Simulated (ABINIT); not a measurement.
# ScAs (Fm-3m) in ABINIT: further runs

The runs below take ScAs through band structure, equation of state, with PW91, PBEsol.

Everything below comes from runs of ABINIT 10.8.3 (patched build). Logs are shortened: lines on timing, memory, paths and dates and some standing lists are left out, and cuts for length are marked. The log counts tension as positive stress, the text compression.

**1. The structure**

The structure is cubic, space group Fm-3m (No. 225). Conventional cell: a = 5.464 Å, b = 5.464 Å, c = 5.464 Å, α = 90.00°, β = 90.00°, γ = 90.00°. As (site symmetry m-3m) is surrounded by 6 Sc at 2.73 Å. Sc (site symmetry m-3m) is surrounded by 6 As at 2.73 Å.

**2. Band structure, PW91**

run.abi reads:

```
# Datasets: ground state, then fixed potential
ndtset 2

# Pseudopotentials
pp_dirpath "./"
pseudos "As.GGA_PBE-JTH.xml, Sc.GGA_PBE-JTH.xml"

# Structure
acell 3*1.0 Angstrom
rprim
     0.0000000000     2.7320000000     2.7320000000
     2.7320000000     0.0000000000     2.7320000000
     2.7320000000     2.7320000000     0.0000000000
ntypat 2
znucl 33 21
natom 2
typat 1 2
xred
     0.5000000000     0.5000000000     0.5000000000
     0.0000000000     0.0000000000     0.0000000000

# Plane-wave basis
ecut 15.0
pawecutdg 30.0

# Exchange and correlation
ixc -109134

# Bands and occupations
occopt 3
tsmear 0.05 eV

# SCF cycle
nstep 100

# Output
iomode 3
prtwf 0
prteig 0
prtebands 0
enunit 1
prtden1 1
prtvha1 1
prtvclmb1 1
prtpot1 1

# Dataset 1
kptopt1 1
ngkpt1 8 8 8
nshiftk1 1
shiftk1 0.0 0.0 0.0
nband1 17
tolvrs1 1.0e-9

# Dataset 2: bands along G-X-W-K-G-L-U-W-L-K
iscf2 -2
getden2 1
nband2 21
nbdbuf2 2
tolwfr2 1.0e-12
kptopt2 -9
ndivsm2 6
prteig2 1
prtvol2 -3
kptbounds2
     0.0000000000     0.0000000000     0.0000000000
     0.5000000000     0.0000000000     0.5000000000
     0.5000000000     0.2500000000     0.7500000000
     0.3750000000     0.3750000000     0.7500000000
     0.0000000000     0.0000000000     0.0000000000
     0.5000000000     0.5000000000     0.5000000000
     0.6250000000     0.2500000000     0.6250000000
     0.5000000000     0.2500000000     0.7500000000
     0.5000000000     0.5000000000     0.5000000000
     0.3750000000     0.3750000000     0.7500000000
```

Potentials or basis: JTH PAW PBE v2.0.

On the command line:

```
$ abinit run.abi > log 2>&1
```

run.abo:

```text
.Version 10.8.3 of ABINIT
 DATASET    1 : space group Fm -3 m (#225); Bravais cF (face-center cubic)
================================================================================
 Values of the parameters that define the memory need for DATASET  1.
     intxc =       0    ionmov =       0      iscf =      17    lmnmax =      18
     lnmax =       6     mgfft =      27  mpssoang =       3    mqgrid =    3001
     natom =       2  nloc_mem =       2    nspden =       1   nspinor =       1
    nsppol =       1      nsym =      48    n1xccc =       1    ntypat =       2
    occopt =       3   xclevel =       2
       mpw =         775          nfft =       19683          nkpt =          29
 PAW method is used; the additional fine FFT grid is defined by:
   mgfftf=        40    nfftf =     64000
================================================================================
================================================================================

 DATASET    2 : space group Fm -3 m (#225); Bravais cF (face-center cubic)
================================================================================
 Values of the parameters that define the memory need for DATASET  2.
     intxc =       0    ionmov =       0      iscf =      -2    lmnmax =      18
     lnmax =       6     mgfft =      27  mpssoang =       3    mqgrid =    3001
     natom =       2  nloc_mem =       2    nspden =       1   nspinor =       1
    nsppol =       1      nsym =      48    n1xccc =       1    ntypat =       2
    occopt =       3   xclevel =       2
       mpw =         777          nfft =       19683          nkpt =         103
 PAW method is used; the additional fine FFT grid is defined by:
   mgfftf=        40    nfftf =     64000
================================================================================
================================================================================

--------------------------------------------------------------------------------
------------- Echo of variables that govern the present computation ------------
--------------------------------------------------------------------------------
 -outvars: echo values of preprocessed input variables --------
            acell      1.8897261259E+00  1.8897261259E+00  1.8897261259E+00 Bohr
              amu      7.49215900E+01  4.49559100E+01
             ecut      1.50000000E+01 Hartree
           enunit           1
           getden1          0
           getden2          1
             iscf1         17
             iscf2         -2
              ixc     -109134
           jdtset        1    2
           kptopt1          1
           kptopt2         -9
         kptrlatt        8    0    0      0    8    0      0    0    8
          kptrlen1     5.84096424E+01
[... 1145 lines left out ...]
...

 Integrated electronic density in atomic spheres:
 ------------------------------------------------
 Atom  Sphere_radius  Integrated_density
    1        2.10392         12.74252997
    2        2.41051          9.13851848

================================================================================

 ----iterations are completed or convergence reached----

 Mean square residual over all n,k,spin=   57.218E-14; max=  99.930E-14
 reduced coordinates (array xred) for    2 atoms
       0.500000000000      0.500000000000      0.500000000000
       0.000000000000      0.000000000000      0.000000000000

 cartesian coordinates (angstrom) at end:
    1      2.73200000000000     2.73200000000000     2.73200000000000
    2      0.00000000000000     0.00000000000000     0.00000000000000
 length scales=  1.889726125908  1.889726125908  1.889726125908 bohr
              =  1.000000000000  1.000000000000  1.000000000000 angstroms
 Eigenvalues (   eV  ) for nkpt= 103  k points:
 kpt#   1, nband= 21, wtk=  1.00000, kpt=  0.0000  0.0000  0.0000 (reduced coord)
 -42.48204  -27.58061  -27.58061  -27.56561  -27.56561  -27.56561  -21.10809  -21.10809
 -21.10809   -4.55059    8.01254    8.01254    8.01254    8.09600    8.09600    8.09600
   8.50680    8.50680   12.07990   16.19002   18.52495
 kpt#   2, nband= 21, wtk=  1.00000, kpt=  0.0294  0.0000  0.0294 (reduced coord)
 -42.48196  -27.58068  -27.58060  -27.56562  -27.56559  -27.56559  -21.10869  -21.10835
 -21.10835   -4.53678    7.67182    7.78763    7.78763    8.07921    8.33266    8.33266
   8.51186    8.79757   12.17436   16.18294   18.47342
 kpt#   3, nband= 21, wtk=  1.00000, kpt=  0.0588  0.0000  0.0588 (reduced coord)
 -42.48171  -27.58089  -27.58057  -27.56565  -27.56552  -27.56552  -21.11049  -21.10912
 -21.10912   -4.49579    7.14641    7.54162    7.54162    8.03002    8.52693    8.61276
   8.61276    9.17677   12.45338   16.16407   18.33592
 kpt#   4, nband= 21, wtk=  1.00000, kpt=  0.0882  0.0000  0.0882 (reduced coord)
 -42.48131  -27.58119  -27.58051  -27.56569  -27.56542  -27.56542  -21.11344  -21.11039
 -21.11039   -4.42890    6.60593    7.31325    7.31325    7.95164    8.55179    8.89352
   8.89352    9.49093   12.89859   16.13886   18.15704
 kpt#   5, nband= 21, wtk=  1.00000, kpt=  0.1176  0.0000  0.1176 (reduced coord)
[... 381 lines left out ...]
 -21.12136   -2.85664    3.16833    4.31123    5.36937    8.80778    9.62164    9.90496
  10.72957   11.35753   13.30191   16.00531   17.31861
 kpt# 101, nband= 21, wtk=  1.00000, kpt=  0.4000  0.4000  0.7000 (reduced coord)
 -42.47293  -27.58177  -27.58064  -27.56531  -27.56374  -27.56329  -21.17574  -21.15410
 -21.12385   -2.85381    3.40874    4.13740    5.42719    8.60797    9.65481    9.97691
  10.53045   11.09175   13.35940   16.24836   17.08658
 kpt# 102, nband= 21, wtk=  1.00000, kpt=  0.3875  0.3875  0.7250 (reduced coord)
 -42.47273  -27.58145  -27.58035  -27.56547  -27.56357  -27.56316  -21.17217  -21.15906
 -21.12620   -2.85678    3.65042    3.98672    5.48970    8.41029    9.69752   10.06019
  10.38156   10.83706   13.33313   16.27922   17.17363
 kpt# 103, nband= 21, wtk=  1.00000, kpt=  0.3750  0.3750  0.7500 (reduced coord)
 -42.47262  -27.58114  -27.58018  -27.56563  -27.56342  -27.56306  -21.17266  -21.15884
 -21.12830   -2.86822    3.74662    4.00709    5.55684    8.22434    9.74629   10.09623
  10.34163   10.59564   13.23399   16.16417   17.42925

== END DATASET(S) ==============================================================
================================================================================

 -outvars: echo values of variables after computation  --------
            acell      1.8897261259E+00  1.8897261259E+00  1.8897261259E+00 Bohr
           etotal1    -1.6115546051E+02
            fcart1    -0.0000000000E+00 -0.0000000000E+00 -0.0000000000E+00
                      -0.0000000000E+00 -0.0000000000E+00 -0.0000000000E+00
            rprim      0.0000000000E+00  2.7320000000E+00  2.7320000000E+00
                       2.7320000000E+00  0.0000000000E+00  2.7320000000E+00
                       2.7320000000E+00  2.7320000000E+00  0.0000000000E+00
           strten1    -2.5188057173E-05 -2.5188057173E-05 -2.5188057173E-05
                       0.0000000000E+00  0.0000000000E+00  0.0000000000E+00
           xangst      2.7320000000E+00  2.7320000000E+00  2.7320000000E+00
                       0.0000000000E+00  0.0000000000E+00  0.0000000000E+00
             xred      5.0000000000E-01  5.0000000000E-01  5.0000000000E-01
                       0.0000000000E+00  0.0000000000E+00  0.0000000000E+00
 Calculation completed.
```

Wall time 72 s (1 thread of Arm Neoverse V1, shared host); peak memory 0.12 GiB.

Results:

| Item | Value |
| --- | --- |
| Free energy | -4385.2635 eV |
| Pressure | 0.7 GPa |
| Band gap on the k mesh | none (metal or under the smearing width) |
| Valence electrons inside the program's atomic spheres | As 12.74; Sc 9.14 |

Levels at the corners of the path, in eV from the Fermi level:
```tsv
point	band 11	band 12	band 13	band 14	band 15	band 16
Γ	0.94	0.94	0.94	1.03	1.03	1.03
X	-3.65	-0.91	-0.91	-0.49	2.09	2.93
W	-2.96	-2.96	-2.40	2.24	2.24	2.83
K	-3.32	-3.06	-1.51	1.16	2.68	3.03
Γ	0.94	0.94	0.94	1.03	1.03	1.03
L	-4.80	-1.91	-1.91	2.51	2.51	2.95
U	-3.32	-3.06	-1.51	1.16	2.68	3.03
W	-2.96	-2.96	-2.40	2.24	2.24	2.83
L	-4.80	-1.91	-1.91	2.51	2.51	2.95
K	-3.32	-3.06	-1.51	1.16	2.68	3.03
```

Caveat: the PAW data sets were made with another functional, which shifts forces and pressure a little.

**3. Equation of state, PBEsol**

run.abi reads:

```
# Datasets: one volume each
ndtset 7
getwfk -1
scalecart1 3*0.9795861087
scalecart2 3*0.9864848297
scalecart3 3*0.9932883884
scalecart4 3*1.0000000000
scalecart5 3*1.0066227096
scalecart6 3*1.0131594038
scalecart7 3*1.0196128224

# Pseudopotentials
pp_dirpath "./"
pseudos "As.GGA_PBE-JTH.xml, Sc.GGA_PBE-JTH.xml"

# Structure
acell 3.8636314524 3.8636314524 3.8636314524 Angstrom
rprim
     0.0000000000     0.7071067812     0.7071067812
     0.7071067812     0.0000000000     0.7071067812
     0.7071067812     0.7071067812     0.0000000000
ntypat 2
znucl 33 21
natom 2
typat 1 2
xred
     0.5000000000     0.5000000000     0.5000000000
     0.0000000000     0.0000000000     0.0000000000

# Plane-wave basis
ecut 10.0
pawecutdg 20.0

# k points
kptopt 1
ngkpt 8 8 8
nshiftk 1
shiftk 0.0 0.0 0.0

# Exchange and correlation
ixc -116133

# Bands and occupations
nband 17
occopt 3
tsmear 0.00183747

# SCF cycle
nstep 100
tolvrs 1.0e-9

# Output
iomode 3
prtwf 1
prtden 0
prteig 0
prtebands 0
enunit 2
```

Potentials or basis: JTH PAW PBE v2.0.

On the command line:

```
$ abinit run.abi > log 2>&1
```

run.abo:

```text
.Version 10.8.3 of ABINIT
 DATASET    1 : space group Fm -3 m (#225); Bravais cF (face-center cubic)
================================================================================
 Values of the parameters that define the memory need for DATASET  1.
     intxc =       0    ionmov =       0      iscf =      17    lmnmax =      18
     lnmax =       6     mgfft =      24  mpssoang =       3    mqgrid =    3001
     natom =       2  nloc_mem =       2    nspden =       1   nspinor =       1
    nsppol =       1      nsym =      48    n1xccc =       1    ntypat =       2
    occopt =       3   xclevel =       2
       mpw =         399          nfft =       13824          nkpt =          29
 PAW method is used; the additional fine FFT grid is defined by:
   mgfftf=        30    nfftf =     27000
================================================================================
================================================================================
[... 71 lines left out ...]
 DATASET    7 : space group Fm -3 m (#225); Bravais cF (face-center cubic)
================================================================================
 Values of the parameters that define the memory need for DATASET  7.
     intxc =       0    ionmov =       0      iscf =      17    lmnmax =      18
     lnmax =       6     mgfft =      24  mpssoang =       3    mqgrid =    3001
     natom =       2  nloc_mem =       2    nspden =       1   nspinor =       1
    nsppol =       1      nsym =      48    n1xccc =       1    ntypat =       2
    occopt =       3   xclevel =       2
       mpw =         451          nfft =       13824          nkpt =          29
 PAW method is used; the additional fine FFT grid is defined by:
   mgfftf=        30    nfftf =     27000
================================================================================
================================================================================

--------------------------------------------------------------------------------
------------- Echo of variables that govern the present computation ------------
--------------------------------------------------------------------------------
 -outvars: echo values of preprocessed input variables --------
            acell      7.3012052965E+00  7.3012052965E+00  7.3012052965E+00 Bohr
              amu      7.49215900E+01  4.49559100E+01
             ecut      1.00000000E+01 Hartree
           enunit           2
           getwfk          -1
              ixc     -116133
           jdtset        1    2    3    4    5    6    7
[... 143 lines left out ...]
 Spheres core radius: rc_sph= 2.41050872
 Shapefunction is BESSEL type: shapef(r,l)=aa(1,l)*jl(q(1,l)*r)+aa(2,l)*jl(q(2,l)*r)
 Radius for shape functions =  2.10063212
 Compensation charge density is not taken into account in XC energy/potential

   1.01713360E+03                                ecore*ucvol(ha*bohr**3)
--------------------------------------------------------------------------------

[... 1318 lines left out ...]
-Cartesian components of stress tensor (GPa)         [Pressure= -1.2045E+01 GPa]
- sigma(1 1)=  1.20452699E+01  sigma(3 2)=  0.00000000E+00
- sigma(2 2)=  1.20452699E+01  sigma(3 1)=  0.00000000E+00
- sigma(3 3)=  1.20452699E+01  sigma(2 1)=  0.00000000E+00

== END DATASET(S) ==============================================================
================================================================================

 -outvars: echo values of variables after computation  --------
            acell      7.3012052965E+00  7.3012052965E+00  7.3012052965E+00 Bohr
           etotal1    -1.6091002444E+02
           etotal2    -1.6091033645E+02
           etotal3    -1.6091041637E+02
           etotal4    -1.6091011325E+02
           etotal5    -1.6090963454E+02
           etotal6    -1.6090868682E+02
           etotal7    -1.6090754005E+02
            fcart1    -0.0000000000E+00 -0.0000000000E+00 -0.0000000000E+00
                      -0.0000000000E+00 -0.0000000000E+00 -0.0000000000E+00
            fcart2    -0.0000000000E+00 -0.0000000000E+00 -0.0000000000E+00
                      -0.0000000000E+00 -0.0000000000E+00 -0.0000000000E+00
            fcart3    -0.0000000000E+00 -0.0000000000E+00 -0.0000000000E+00
                      -0.0000000000E+00 -0.0000000000E+00 -0.0000000000E+00
            fcart4    -0.0000000000E+00 -0.0000000000E+00 -0.0000000000E+00
                      -0.0000000000E+00 -0.0000000000E+00 -0.0000000000E+00
            fcart5    -0.0000000000E+00 -0.0000000000E+00 -0.0000000000E+00
                      -0.0000000000E+00 -0.0000000000E+00 -0.0000000000E+00
[... 38 lines left out ...]
                       0.0000000000E+00  0.0000000000E+00  0.0000000000E+00
           xangst1     2.6762292490E+00  2.6762292490E+00  2.6762292490E+00
                       0.0000000000E+00  0.0000000000E+00  0.0000000000E+00
           xangst2     2.6950765548E+00  2.6950765548E+00  2.6950765548E+00
                       0.0000000000E+00  0.0000000000E+00  0.0000000000E+00
           xangst3     2.7136638772E+00  2.7136638772E+00  2.7136638772E+00
                       0.0000000000E+00  0.0000000000E+00  0.0000000000E+00
           xangst4     2.7320000000E+00  2.7320000000E+00  2.7320000000E+00
                       0.0000000000E+00  0.0000000000E+00  0.0000000000E+00
           xangst5     2.7500932427E+00  2.7500932427E+00  2.7500932427E+00
                       0.0000000000E+00  0.0000000000E+00  0.0000000000E+00
           xangst6     2.7679514912E+00  2.7679514912E+00  2.7679514912E+00
                       0.0000000000E+00  0.0000000000E+00  0.0000000000E+00
           xangst7     2.7855822308E+00  2.7855822308E+00  2.7855822308E+00
                       0.0000000000E+00  0.0000000000E+00  0.0000000000E+00
             xred      5.0000000000E-01  5.0000000000E-01  5.0000000000E-01
                       0.0000000000E+00  0.0000000000E+00  0.0000000000E+00
 Calculation completed.
```

It took 75 s on 1 thread of Arm Neoverse V1, shared host; peak memory 0.12 GiB.

Results:

```yaml
Equilibrium_volume: "19.85 Å³/atom (rough: see the caveat)"
Bulk_modulus: 76 GPa (rough)
```

Energy against volume, from the lowest point:
| volume (Å³/atom) | energy (meV/atom) |
| --- | --- |
| 19.168 | 5.33 |
| 19.576 | 1.09 |
| 19.983 | 0.00 |
| 20.391 | 4.12 |
| 20.799 | 10.64 |
| 21.207 | 23.53 |
| 21.615 | 39.13 |

Caveat: the cutoff is too short for stress, so the log's stress isn't used; pressures at fixed basis lie under the slope of the energies; the fit is doubtful: noisy points or a state that changes with volume; the PAW data sets were made with another functional, which shifts forces and pressure a little.
